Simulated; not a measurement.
Crystal: Li7Br3O2.

```
Br O Li
1.0
    -2.01750    2.01750   10.80500
     2.01750   -2.01750   10.80500
     2.01750    2.01750  -10.80500
Br O Li
3 2 7
Cartesian
  0.0000 0.0000 10.8050
  0.0000 0.0000 14.8374
  0.0000 0.0000 6.7726
  0.0000 0.0000 19.5938
  0.0000 0.0000 2.0162
  0.0000 0.0000 17.5797
  0.0000 0.0000 4.0303
  0.0000 0.0000 0.0000
  0.0000 2.0175 8.7888
  2.0175 0.0000 8.7888
  2.0175 0.0000 2.0162
  0.0000 2.0175 2.0162
```

| Item | Value |
| --- | --- |
| Program | unnamed code |
| Task | single point |
| Functional | PBE |
| Potentials or basis | built-in PAW |
| Cutoff | 420 eV (not typed: the program's choice for these potentials) |
| k mesh | 9 × 9 × 9 |
| Occupations | fermi-dirac, width 0.05 eV |
| Spin | no spin polarisation |

On this cell: pressure -1.6 GPa; largest force 0.491 eV/Å; band gap on the k mesh 4.05 eV, indirect (least direct gap 4.38 eV).

The same run follows on a disturbed copy (atoms moved at random, drawn with an rms of 0.05 Å):

```
Br O Li
1.0
    -2.01750    2.01750   10.80500
     2.01750   -2.01750   10.80500
     2.01750    2.01750  -10.80500
Br O Li
3 2 7
Direct
  0.49946 0.49141 0.99245
  0.67514 0.68421 0.98449
  0.31108 0.31770 0.00675
  0.90797 0.92080 0.01420
  0.09295 0.09297 0.99529
  0.81577 0.82166 0.01183
  0.19817 0.18006 0.00300
  0.00821 0.99748 0.00706
  0.91117 0.40901 0.50875
  0.41078 0.91186 0.50889
  0.08148 0.58770 0.48254
  0.59913 0.10541 0.51568
```

Question: What changes?

Answer: The energy moves by +2.6 meV/atom; pressure -1.6 GPa; largest force 0.535 eV/Å; band gap on the k mesh 4.08 eV, indirect (least direct gap 4.40 eV).

Forces in eV/Å, atoms in the order of the input:
```
Br   0.114 -0.005  0.063
Br   0.025  0.071  0.204
Br   0.003 -0.015 -0.042
O   -0.258  0.057 -0.233
O    0.018  0.013 -0.199
Li  -0.004 -0.004  0.483
Li   0.011 -0.030 -0.534
Li   0.024 -0.048  0.102
Li   0.059 -0.028  0.007
Li   0.037 -0.006 -0.034
Li   0.086  0.086  0.110
Li  -0.113 -0.090  0.073
```

Stress tensor (GPa, compression positive):
```
-1.51  0.02  0.13
 0.02 -1.51  0.01
 0.13  0.01 -1.72
```

Caveats: odd divisions of the mesh miss points on the zone boundary, where band edges often lie, so the gap on the mesh can be too wide.

A k mesh can miss the band edges.

Run times: of two timed runs behind this (PBE single point; inputs of 12 atoms), the shorter took 8.1 s of wall time and the longer 67 s, on 4 threads of Arm Neoverse V1. Launch command: `dft run input.yaml --threads 4 --pin off --max-ram 11264MiB --backend cpu --events-out ev --progress --plain --runs-dir out`. The hosts were shared with other jobs. The program was a development build.
